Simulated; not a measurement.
**What a change of settings does to a run on ThS**

The cell is COD entry 9008744, as deposited and not checked against the literature; nothing was relaxed. The listed cell was then made from it by scaling, straining or moving an atom.

First run: DFT, PBE, all-electron LAPW, scalar-relativistic.

```yaml
crystal:
  lattice:
    - [0.0, 2.8026034013, 2.8026034013]
    - [2.8026034013, 0.0, 2.8026034013]
    - [2.8026034013, 2.8026034013, 0.0]
  atoms:
    - { symbol: Th, position: [0.0, 0.0, 0.0] }
    - { symbol: S, position: [0.5, 0.5, 0.5] }
kpoints:
  mp_grid: { grid: [7, 7, 7] }
scf:
  occupations: { method: fermi_dirac, width: 0.03 }
hamiltonian:
  xc: pbe
  pseudopotentials: { kind: all_electron, lapw: { basis_error: 0.001 } }
output:
  forces: true
  stress: true
  eigenvalues: true
```

Result: converged; pressure 7.85 GPa; no gap on the k mesh; 7 SCF iterations.

Spin–orbit coupling is left out, though it moves levels of the heavy atoms by tenths of an eV or more.

A second input differs as follows:

```diff
@@ -1,7 +1,7 @@
 crystal:
   lattice:
-    - [0.0, 2.8026034013, 2.8026034013]
-    - [2.8026034013, 0.0, 2.8026034013]
-    - [2.8026034013, 2.8026034013, 0.0]
+    - [0.0, 5.2961528, 5.2961528]
+    - [5.2961528, 0.0, 5.2961528]
+    - [5.2961528, 5.2961528, 0.0]
   atoms:
     - { symbol: Th, position: [0.0, 0.0, 0.0] }
@@ -11,4 +11,5 @@
 scf:
   occupations: { method: fermi_dirac, width: 0.03 }
+  max_iter: 100
 hamiltonian:
   xc: pbe
```

**Question.** What is wrong with it, and what does the program do?

**Answer.** The fault is a lattice typed in bohr. The run converged; pressure -1.74 GPa; no gap on the k mesh; 21 SCF iterations. The numbers describe a strongly squeezed or stretched cell, not the crystal at ambient pressure. The log ends:
```
  atom   2  S      0.00000000    -0.00000000    -0.00000000
  max |Σ_I F_I| component: 2.88e-32 eV/Å
--- Stress (GPa, compression-positive) ---
       -1.740698      -0.000000       0.000000
       -0.000000      -1.740698       0.000000
        0.000000       0.000000      -1.740698
  P = ⅓ Tr σ = -1.7407 GPa (-17.407 kbar)
--- Band table (eV; the first three rows and the last of 20) ---
  k-point 0: bands = ["-42.4804", "-20.3342", "-20.3342", "-20.3342", "-10.5543", "-1.4235", "-0.7264", "-0.7264", "-0.7264", "-0.4441", "-0.4068", "-0.4068", "-0.4068", "-0.3870", "-0.3870", "-0.3870", "-0.2017", "-0.2017", "-0.2017", "-0.1867", "-0.1867", "3.4148", "3.4148", "3.4148", "4.4628"]
  k-point 1: bands = ["-42.4804", "-20.3342", "-20.3342", "-20.3342", "-10.5541", "-1.4301", "-0.7516", "-0.7516", "-0.6753", "-0.4434", "-0.4084", "-0.4084", "-0.4067", "-0.3984", "-0.3984", "-0.3916", "-0.1889", "-0.1886", "-0.1886", "-0.1405", "-0.1405", "2.9042", "3.3194", "3.3194", "4.8586"]
  k-point 2: bands = ["-42.4804", "-20.3342", "-20.3342", "-20.3342", "-10.5537", "-1.4450", "-0.8015", "-0.8015", "-0.5444", "-0.4416", "-0.4123", "-0.4123", "-0.4108", "-0.4108", "-0.4066", "-0.3986", "-0.1616", "-0.1599", "-0.1599", "-0.0539", "-0.0539", "2.2224", "3.1246", "3.1246", "4.9231"]
  k-point 19: bands = ["-42.4804", "-20.3343", "-20.3343", "-20.3342", "-10.5533", "-1.2680", "-0.8002", "-0.7921", "-0.6019", "-0.4380", "-0.4180", "-0.4149", "-0.4147", "-0.4122", "-0.4104", "-0.4070", "-0.1913", "-0.1689", "-0.1427", "-0.1004", "-0.0180", "2.3526", "2.4103", "2.7508", "5.3431"]
```

Of two timed runs behind this (inputs of 2 atoms), the shorter took 2.2 s of wall time and the longer 3.4 s, on one thread of AMD EPYC 9R45 (Zen 5). Launch command: `dft run input.yaml --threads 1 --pin off --max-ram 2048MiB --backend cpu --events-out ev --progress --plain --runs-dir out`. The hosts were shared with other jobs. The program was a development build.
